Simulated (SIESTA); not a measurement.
This SIESTA 5.4.2 run on Pa needs a look.

The input run.py:

```python
from ase.io import read
from ase.calculators.siesta import Siesta
from ase.units import Ry, GPa

atoms = read("POSCAR")

fdf = {
    'SCFMustConverge': False,
    'DM.InitSpin': ['  1   0.500    90.00     0.00'],
    'WriteOrbMom': 'true',
    'OccupationFunction': 'FD',
    'ElectronicTemperature': '0.05 eV',
    'MaxSCFIterations': '6',
    'SCF.Mixer.Method': 'Pulay',
    'SCF.Mixer.Weight': '0.1',
    'SCF.Mixer.History': '10',
    'SCF.DM.Tolerance': '5.0e-05',
    'SCF.H.Tolerance': '1.0e-03 eV',
    'WriteForces': 'true',
    'Charge.Mulliken': 'end',
    'BandLinesScale': 'ReciprocalLatticeVectors',
    'BandLines': ['  1    0.000000   0.000000   0.000000  \\Gamma', '  9    0.000000   0.000000   0.500000  X', '  9   -0.500000   0.500000   0.500000  M', ' 13    0.000000   0.000000   0.000000  \\Gamma', ' 13    0.420143   0.420143  -0.420143  Z', ' 11    0.250000   0.250000   0.250000  P', '  6    0.000000   0.500000   0.000000  N', '  8   -0.420143   0.579857   0.420143  Z1', '  2   -0.500000   0.500000   0.500000  M', '  1    0.000000   0.000000   0.500000  X', '  8    0.250000   0.250000   0.250000  P'],
    'PAO.Basis': ['Pa.1 7 0.400', 'n=6 0 2', '  4.000 0.000', 'n=7 0 2', '  9.429 0.000', 'n=6 1 2', '  4.977 0.000', 'n=7 1 1', '  9.429', 'n=5 2 2', '  2.727 0.000', 'n=6 2 2', '  9.500 0.000', 'n=5 3 2', '  6.167 0.000'],
}
calc = Siesta(
    label="Pa",
    command="siesta < PREFIX.fdf > PREFIX.out",
    pseudo_path="pseudos",
    pseudo_qualifier="",
    xc=('LDA', 'PW92'),
    basis_set="DZP",
    mesh_cutoff=800 * Ry,
    energy_shift=0.003 * Ry,
    kpts=[8, 8, 8],
    spin="spin-orbit",
    fdf_arguments=fdf,
)
atoms.calc = calc

print(f"energy = {atoms.get_potential_energy():.6f} eV")
free = atoms.get_potential_energy(force_consistent=True)
print(f"free energy = {free:.6f} eV")
print("forces (eV/A):")
print(atoms.get_forces(apply_constraint=False).round(6))
print("stress (GPa, Voigt order, tension positive):", (atoms.get_stress() / GPa).round(4))
```

POSCAR

```
Pa
1.0
   -1.9625000000      1.9625000000      1.6190000000
    1.9625000000     -1.9625000000      1.6190000000
    1.9625000000      1.9625000000     -1.6190000000
Pa
1
Direct
    0.0000000000      0.0000000000      0.0000000000
```

Potentials or basis: unnamed-code NC actinides (PBE files, fully relativistic), DZP (energy shift 0.003 Ry; two zetas on semicore shells).

Run with:

```console
$ python run.py
```

Output:

```text
SCF_NOT_CONV: SCF did not converge  in maximum number of steps.
Geom step, scf iteration, dDmax, dHmax:    0     6      0.002211     0.120533
```

Diagnose the run.

The run was cut off at its time limit. The input holds a flaw that was put in on purpose: too few SCF iterations (MaxSCFIterations = 6; SCF.MustConverge = false).

Run time: the LDA band structure with spin-orbit coupling behind this was stopped at its time limit after 4 min of wall time on one thread of Arm Neoverse V2. The host was shared with other jobs, which can slow a run.
